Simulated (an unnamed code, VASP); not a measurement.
# Two plane-wave programs on CuO (Tenorite)

Contents of INCAR:

```
SYSTEM = CuO
  PREC = Accurate
  ENCUT = 520
  EDIFF = 1E-6
  ISMEAR = -1
  SIGMA = 0.05
  LREAL = .FALSE.
  LASPH = .TRUE.
  NELM = 60
  ALGO = Normal
  ISIF = 2
  LWAVE = .FALSE.
  LCHARG = .TRUE.
  GGA = PS
  IVDW = 13
  LELF = .TRUE.
  LVHAR = .TRUE.
  NBANDS = 25
```

File KPOINTS:

```
regular mesh
0
G
  10 10 5
  0 0 0
```

POSCAR

```
CuO
1.0
    2.3261324123     -1.6998144190      0.0000000000
    2.3261324123      1.6998144190      0.0000000000
   -0.8443223728      0.0000000000      5.0239229397
Cu O
2 2
Direct
    0.5000000000      0.0000000000      0.5000000000
    0.0000000000      0.5000000000      0.0000000000
    0.4184000000      0.5816000000      0.7500000000
    0.5816000000      0.4184000000      0.2500000000
```

File input.yaml:

```yaml
crystal:
  lattice:
    - [2.3261324123, -1.699814419, 0.0]
    - [2.3261324123, 1.699814419, 0.0]
    - [-0.8443223728, 0.0, 5.0239229397]
  atoms:
    - { symbol: Cu, position: [0.5, 0.0, 0.5] }
    - { symbol: Cu, position: [0.0, 0.5, 0.0] }
    - { symbol: O, position: [0.4184, 0.5816, 0.75] }
    - { symbol: O, position: [0.5816, 0.4184, 0.25] }
hamiltonian:
  xc: pbesol
  pseudopotentials: { kind: paw }
  dispersion: d4
kpoints:
  mp_grid: { grid: [10, 10, 5] }
scf:
  occupations: { method: fermi_dirac, width: 0.05 }
output:
  forces: true
  stress: true
  eigenvalues: true
```

Alike in both runs: task single point; functional PBEsol; dispersion D4; k mesh 10 × 10 × 5; occupations fermi-dirac, width 0.05 eV; no spin polarisation.

|  | VASP | unnamed code |
| --- | --- | --- |
| version | VASP 6.6.1 | unnamed code |
| potentials or method | VASP PAW PBE potentials, release 64 (Cu, O) | unnamed-code PAW |
| plane-wave cutoff (eV) | 520 | 420 |
| valence electrons in the cell | 34 | 50 |

|  | VASP | unnamed code | unnamed code less VASP |
| --- | --- | --- | --- |
| gap on the k mesh at the Fermi level (eV) | none | none | - |
| pressure (GPa) | -0.9 | -1.7 | -0.73 |
| largest component of the traceless stress (GPa) | 1.27 | 1.66 | +0.394 |
| rms of the force components (eV/Å) | 0.104 | 0.122 | +0.0175 |
| dispersion energy (meV/atom) | -184.5 | -184.6 | -0.09 |

Atom by atom the forces differ by 0.018 eV/Å (rms over components). A gap of «none» marks a metal or a gap that the smearing closes. With one functional, cell and mesh, what is left measures potentials, basis and numerics. The two sets of potentials don't hold the same shells in valence.

Caveats: the run has no spin polarisation; semilocal functionals often make such compounds metallic where correlation or magnetic order opens a gap, which also shifts bond lengths; pairwise dispersion overbinds metals, which lowers pressure and volume; the PAW data sets were made with another functional, which shifts forces and pressure a little (VASP); the pressure holds a Pulay correction of +0.8 GPa for the finite cutoff (unnamed code); the PAW data sets come from PBE, with cores solved anew for the run's functional, which leaves a small shift of forces and pressure (unnamed code). With open d or f shells a metallic result of PBEsol can be an artefact of self-interaction; +U or a hybrid may open a gap.

Cost of the runs:

- unnamed code: 4.9 s of wall time on 2 threads of an Arm Neoverse V1, started by `dft run input.yaml --threads 2 --pin off --max-ram 5120MiB --backend cpu --events-out ev --progress --plain --runs-dir out`.

Each run was timed once on a shared host, so it is rough. A run may also have computed things that aren't shown. The unnamed code was a development build. These times show the scale of the cost.
